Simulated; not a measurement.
input.yaml

```yaml
crystal:
  lattice:
    - [3.8698986415, 0.0, 0.0]
    - [-1.9349493208, 3.3514305336, 0.0]
    - [0.0, 0.0, 4.7109335382]
  atoms:
    - { symbol: Al, position: [0.0, 0.0, 0.0] }
    - { symbol: Al, position: [0.3333333333, 0.6666666667, 0.6460380492] }
    - { symbol: Al, position: [0.6666666667, 0.3333333333, 0.3539619508] }
    - { symbol: Ni, position: [0.3333333333, 0.6666666667, 0.1476038137] }
    - { symbol: Ni, position: [0.6666666667, 0.3333333333, 0.8523961863] }
basis:
  ecutwfc: 420
kpoints:
  mp_grid: { grid: [12, 12, 8] }
hamiltonian:
  xc: pbe
scf:
  occupations: { method: gaussian, width: 0.1 }
output:
  forces: true
  stress: true
  eigenvalues: true
relax:
  adjacent_minimum: "off"
  f_tol: 0.01
  max_steps: 30
  cell: { stress_tol: 0.1, fix: [volume] }
```

Launched with
```bash
dft run input.yaml --threads 1 --pin off --max-ram 2560MiB --backend cpu --events-out ev --progress --plain --runs-dir out
```

Method: DFT PBE, scalar-relativistic, plane waves, PAW.

From the run's log, abridged (iterations and final results):

```
SCF iter   1: F=—  HF=-13294.501890 eV  |F-HF|=—  |Δ(HF+E_count)|=         —  Δρ=4.78e-3  dr2=1.01e-2  ethr=1.77e-3  ⟨swp⟩=6.4  Hψ=16955  notcnv=0
SCF iter   2: F=—  HF=-13294.500177 eV  |F-HF|=—  |Δ(HF+E_count)|=   1.71e-3  Δρ=2.11e-3  dr2=2.58e-3  ethr=2.25e-5  ⟨swp⟩=1.9  Hψ=5458  notcnv=0
SCF iter   3: F=—  HF=-13294.499737 eV  |F-HF|=—  |Δ(HF+E_count)|=   4.41e-4  Δρ=3.44e-4  dr2=1.08e-4  ethr=5.73e-6  ⟨swp⟩=2.5  Hψ=5356  notcnv=0
SCF iter   4: F=—  HF=-13294.499726 eV  |F-HF|=—  |Δ(HF+E_count)|=   1.03e-5  Δρ=1.40e-4  dr2=1.95e-5  ethr=2.41e-7  ⟨swp⟩=2.3  Hψ=5489  notcnv=0
SCF iter   5: F=—  HF=-13294.499667 eV  |F-HF|=—  |Δ(HF+E_count)|=   5.96e-5  Δρ=1.96e-5  dr2=5.65e-7  ethr=4.34e-8  ⟨swp⟩=2.1  Hψ=5242  notcnv=0
SCF iter   6: F=—  HF=-13294.499667 eV  |F-HF|=—  |Δ(HF+E_count)|=   1.59e-8  Δρ=3.30e-5  dr2=3.97e-7  ethr=2.22e-10  ⟨swp⟩=8.4  Hψ=18791  notcnv=0
SCF iter   7: F=-13294.499667 eV  HF=-13294.499667 eV  |F-HF|=6.25e-8  |Δ(HF+E_count)|=   4.96e-8  Δρ=1.35e-5  dr2=8.58e-8  ethr=2.22e-10  ⟨swp⟩=3.1  Hψ=14658  notcnv=0
SCF 1 converged in 7 iterations: F = -13294.499667 eV  dr2 = 8.58e-8
relax step   1: F+E_penalty+E_count = -13294.49966684 eV  Δ(F+E_penalty+E_count) = +0.000e0 eV  max|allowed force component| = 5.300e-2 eV/Å  Δτ_max = 0.0000 Å  P = +22.310 GPa  Ω = 61.099 Å³  fix = [volume]  reactions: volume +22.310 GPa (7 SCF iters, dr2 threshold 1.00e-7 eV, accepted)
Initial density: handed on by an earlier stage of this run
Initial wavefunctions: those handed on with the density
SCF iter   1: F=—  HF=-13294.499901 eV  |F-HF|=—  |Δ(HF+E_count)|=         —  Δρ=1.61e-4  dr2=4.13e-5  ethr=9.02e-8  ⟨swp⟩=2.1  Hψ=17715  notcnv=0
SCF iter   2: F=—  HF=-13294.499847 eV  |F-HF|=—  |Δ(HF+E_count)|=   5.33e-5  Δρ=9.25e-5  dr2=1.61e-5  ethr=9.02e-8  ⟨swp⟩=1.0  Hψ=3668  notcnv=0
SCF iter   3: F=—  HF=-13294.499843 eV  |F-HF|=—  |Δ(HF+E_count)|=   4.40e-6  Δρ=2.93e-5  dr2=8.02e-7  ethr=3.57e-8  ⟨swp⟩=2.0  Hψ=5310  notcnv=0
SCF iter   4: F=-13294.499843 eV  HF=-13294.499843 eV  |F-HF|=5.20e-8  |Δ(HF+E_count)|=   1.48e-7  Δρ=1.09e-5  dr2=7.15e-8  ethr=1.78e-9  ⟨swp⟩=2.5  Hψ=5197  notcnv=0
SCF iter   5: F=-13294.499843 eV  HF=-13294.499843 eV  |F-HF|=1.38e-9  |Δ(HF+E_count)|=   2.19e-8  Δρ=2.57e-6  dr2=4.78e-9  ethr=1.59e-10  ⟨swp⟩=2.1  Hψ=5460  notcnv=0
SCF iter   6: F=-13294.499843 eV  HF=-13294.499843 eV  |F-HF|=3.69e-10  |Δ(HF+E_count)|=  5.95e-10  Δρ=7.99e-7  dr2=8.63e-10  ethr=1.06e-11  ⟨swp⟩=1.8  Hψ=11629  notcnv=0
SCF 2 converged in 6 iterations: F = -13294.499843 eV  dr2 = 8.63e-10
relax step   2: F+E_penalty+E_count = -13294.49984287 eV  Δ(F+E_penalty+E_count) = -1.760e-4 eV  max|allowed force component| = 2.549e-2 eV/Å  Δτ_max = 0.0013 Å  P = +22.291 GPa  Ω = 61.099 Å³  energy of the carried Pulay correction = +6.607e-17 eV  fix = [volume]  reactions: volume +22.291 GPa (6 SCF iters, dr2 threshold 1.76e-7 eV, accepted)
SCF iter   1: F=—  HF=-13294.499966 eV  |F-HF|=—  |Δ(HF+E_count)|=         —  Δρ=2.00e-4  dr2=6.70e-5  ethr=1.48e-7  ⟨swp⟩=2.2  Hψ=17707  notcnv=0
SCF iter   2: F=—  HF=-13294.499918 eV  |F-HF|=—  |Δ(HF+E_count)|=   4.76e-5  Δρ=1.16e-4  dr2=2.67e-5  ethr=1.48e-7  ⟨swp⟩=1.0  Hψ=3668  notcnv=0
SCF iter   3: F=—  HF=-13294.499908 eV  |F-HF|=—  |Δ(HF+E_count)|=   1.00e-5  Δρ=3.36e-5  dr2=1.10e-6  ethr=5.93e-8  ⟨swp⟩=2.0  Hψ=5300  notcnv=0
SCF iter   4: F=—  HF=-13294.499908 eV  |F-HF|=—  |Δ(HF+E_count)|=   2.13e-7  Δρ=1.55e-5  dr2=1.20e-7  ethr=2.45e-9  ⟨swp⟩=2.4  Hψ=5121  notcnv=0
SCF iter   5: F=-13294.499908 eV  HF=-13294.499908 eV  |F-HF|=2.28e-9  |Δ(HF+E_count)|=   3.36e-8  Δρ=3.38e-6  dr2=8.19e-9  ethr=2.66e-10  ⟨swp⟩=2.0  Hψ=5295  notcnv=0
SCF iter   6: F=-13294.499908 eV  HF=-13294.499908 eV  |F-HF|=5.42e-10  |Δ(HF+E_count)|=  8.69e-10  Δρ=1.08e-6  dr2=1.45e-9  ethr=1.82e-11  ⟨swp⟩=2.1  Hψ=12615  notcnv=0
SCF 3 converged in 6 iterations: F = -13294.499908 eV  dr2 = 1.45e-9
relax step   3: F+E_penalty+E_count = -13294.49990809 eV  Δ(F+E_penalty+E_count) = -6.522e-5 eV  max|allowed force component| = 1.220e-3 eV/Å  Δτ_max = 0.0011 Å  P = +22.272 GPa  Ω = 61.099 Å³  energy of the carried Pulay correction = +8.967e-16 eV  fix = [volume]  reactions: volume +22.272 GPa (6 SCF iters, dr2 threshold 4.06e-8 eV, accepted)
Initial wavefunctions: pseudopotential atomic-orbital guess (no wavefunctions were taken with the density)
SCF iter   1: F=—  HF=-13294.499960 eV  |F-HF|=—  |Δ(HF+E_count)|=         —  Δρ=4.84e-6  dr2=1.99e-8  ethr=5.59e-7  ⟨swp⟩=2.7  Hψ=24865  notcnv=0
SCF iter   2: F=—  HF=-13294.499915 eV  |F-HF|=—  |Δ(HF+E_count)|=   4.45e-5  Δρ=2.11e-6  dr2=2.08e-9  ethr=4.42e-11  ⟨swp⟩=3.0  Hψ=9440  notcnv=0
SCF iter   3: F=—  HF=-13294.499915 eV  |F-HF|=—  |Δ(HF+E_count)|=  2.18e-10  Δρ=1.43e-6  dr2=1.10e-9  ethr=4.62e-12  ⟨swp⟩=1.0  Hψ=3668  notcnv=0
SCF iter   4: F=-13294.499915 eV  HF=-13294.499915 eV  |F-HF|=1.82e-11  |Δ(HF+E_count)|=  1.93e-10  Δρ=3.65e-7  dr2=8.04e-11  ethr=2.43e-12  ⟨swp⟩=2.0  Hψ=5230  notcnv=0
SCF iter   5: F=-13294.499915 eV  HF=-13294.499915 eV  |F-HF|=3.64e-11  |Δ(HF+E_count)|=  1.82e-12  Δρ=4.01e-7  dr2=9.45e-11  ethr=1.00e-12  ⟨swp⟩=1.0  Hψ=3668  notcnv=0
SCF iter   6: F=-13294.499915 eV  HF=-13294.499915 eV  |F-HF|=2.00e-11  |Δ(HF+E_count)|=  7.28e-12  Δρ=2.49e-7  dr2=4.46e-11  ethr=1.00e-12  ⟨swp⟩=2.2  Hψ=11041  notcnv=0
SCF 4 converged in 6 iterations: F = -13294.499915 eV  dr2 = 4.46e-11
SCF converged after 6 iterations
Free energy (F): -13294.499915 eV
Harris-Foulkes:  -13294.499915 eV  (|F-HF|=2.00e-11)
Internal energy: -13294.493846 eV  (E = F + TS)
E sigma→0 (E₀):  -13294.496881 eV
Entropy (-TS):   -0.006069 eV (-1.214 meV/atom)
Fermi energy:    12.892627 eV
--- Per-component energies (eV) ---
  E_band       = -704.471907
  E_kinetic    = 654.228687
  E_local      = -9971.361717  (includes V_loc(G=0)·N_el)
  E_nonlocal   = 1298.737182
  E_hartree    = 4346.087057
  E_xc         = -297.407799
  E_vxc        = -316.946825  (∫ρ·V_xc dr)
  E_paw        = -4661.883369  (= ΣΔE_a)
  E_vpaw       = -1061.304717  (= ΣTr[D̂ρ^β])
  E_aug_tail   = 0.000965  (compensation charges beyond the density's cutoff)
  E_ewald      = -4662.894852
  E_smearing   = -0.006069  (= −TS)
--- Forces (eV/Å), atoms counted from 1 ---
  atom   1  Al     0.00000000     0.00000000     0.00000000
  atom   2  Al     0.00000000     0.00000000     0.00110389
  atom   3  Al     0.00000000     0.00000000    -0.00110389
  atom   4  Ni     0.00000000     0.00000000     0.00121150
  atom   5  Ni     0.00000000     0.00000000    -0.00121150
--- Stress (GPa, compression-positive) ---
       22.266791       0.000000       0.000000
        0.000000      22.266791       0.000000
        0.000000       0.000000      22.281322
  P = ⅓ Tr σ = 22.2716 GPa (222.716 kbar)
--- Band table (eV; the first three rows and the last of 131) ---
  k-point 0: bands = ["-90.7198", "-90.7119", "-51.1589", "-51.1376", "-51.1273", "-51.1273", "-51.0976", "-51.0976", "1.6500", "7.2242", "7.7046", "8.8921", "8.8921", "9.4866", "9.4866", "10.4906", "10.4906", "10.9477", "11.0033", "11.0033", "11.4356", "14.2371", "14.2371", "16.2938", "16.2938", "17.8244", "18.4143", "20.3682"]
  k-point 1: bands = ["-90.7198", "-90.7119", "-51.1589", "-51.1377", "-51.1273", "-51.1273", "-51.0976", "-51.0976", "1.7529", "6.4127", "8.2342", "8.8765", "8.8765", "9.4711", "9.4711", "10.5226", "10.5226", "10.7771", "11.0128", "11.0128", "12.0787", "14.3450", "14.3450", "16.3254", "16.3254", "17.8510", "18.4126", "19.4762"]
  k-point 2: bands = ["-90.7198", "-90.7119", "-51.1590", "-51.1378", "-51.1273", "-51.1273", "-51.0976", "-51.0976", "2.0563", "5.3383", "8.6274", "8.8412", "8.8412", "9.4325", "9.4325", "10.6157", "10.6157", "10.6757", "11.0169", "11.0169", "13.4054", "14.6658", "14.6658", "16.3959", "16.3959", "17.9010", "18.3944", "18.3944"]
  k-point 130: bands = ["-90.7158", "-90.7158", "-51.1553", "-51.1553", "-51.1321", "-51.1059", "-51.1059", "-51.0935", "6.7295", "6.9354", "6.9354", "7.3142", "7.3142", "7.9874", "9.8827", "9.8827", "9.9443", "10.6658", "10.8622", "10.8622", "11.0580", "11.3582", "11.3582", "12.7425", "19.1119", "20.0672", "20.0672", "21.2270"]
--- Relaxed structure (3 steps of the walk, 3 accepted, 1 SCFs on fresh bases) ---
  F+E_penalty+E_count = -13294.49991507 eV   max|allowed force component| = 1.211e-3 eV/Å   (the final SCF, on the basis selected at the relaxed cell)
  cell:  # Å, volume = 61.0994 Å³
    - [3.86843265, 0.0, 0.0]
    - [-1.93421632, 3.35016095, 0.0]
    - [0.0, 0.0, 4.71450472]
  atoms:
    - { symbol: Al, position: [0.0, 0.0, 0.0] }
    - { symbol: Al, position: [0.33333333, 0.66666666, 0.64554810] }
    - { symbol: Al, position: [0.66666666, 0.33333333, 0.35445189] }
    - { symbol: Ni, position: [0.33333333, 0.66666666, 0.14795176] }
    - { symbol: Ni, position: [0.66666666, 0.33333333, 0.85204823] }
```

The relaxation met its thresholds.

Time: 51 s on 1 thread of Arm Neoverse V1, with other jobs on the host, peak memory 0.45 GiB.